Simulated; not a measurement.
## ThAs: the effect of Hubbard term

Crystal: ThAs.

```
Th As
1.0
     0.00000    2.98600    2.98600
     2.98600    0.00000    2.98600
     2.98600    2.98600    0.00000
Th As
1 1
Direct
  0.00000 0.00000 0.00000
  0.50000 0.50000 0.50000
```

Alike in all runs:

| Quantity | Value |
| --- | --- |
| Program | unnamed code |
| Task | density of states |
| Functional | PBEsol |
| Potentials or basis | built-in PAW |
| Cutoff | 420 eV (not typed: the program's choice for these potentials) |
| k mesh | 8 × 8 × 8 |
| Occupations | fermi-dirac, width 0.05 eV |
| Spin | no spin polarisation |
| Hubbard projectors | ortho-atomic (the default) |
| Double counting | fll (the default) |

```csv
Hubbard term,pressure (GPa)
none,?
Th f U = 2 eV,-0.4
Th f U = 3 eV,0.1
Th f U = 4 eV,0.7
Th f U = 5 eV,1.3
Th f U = 6 eV,1.9
Th f U = 8 eV,2.9
```

Question: What does the run with Hubbard term none give?

Answer: Pressure -1.4 GPa.

Worked out: A straight line through the other rows of the pressure, of slope 0.56 GPa per eV, extrapolates to -1.5 GPa, against the run's -1.4.

Caveats: spin-orbit coupling is left out, which moves the levels of the heavy elements; the PAW data sets come from PBE, with cores solved anew for the run's functional, which leaves a small shift of forces and pressure; the magnetic or orbital state may not be the lowest (some runs); U without spin polarisation on a metal has little footing (some runs); the U is typed as a test and isn't derived for this compound (some runs).

Runs at the PBE level aren't shown here.

Run times: 7 timed runs behind this (inputs of 2 atoms) needed 2.6 to 5 s of wall time each (median 4.4 s), on 2 threads of AMD EPYC 7R43 (Zen 3). Launch command: `dft run input.yaml --threads 2 --pin off --max-ram 5632MiB --backend cpu --events-out ev --progress --plain --runs-dir out`. The hosts were shared, so the times are rough. The program was a development build.
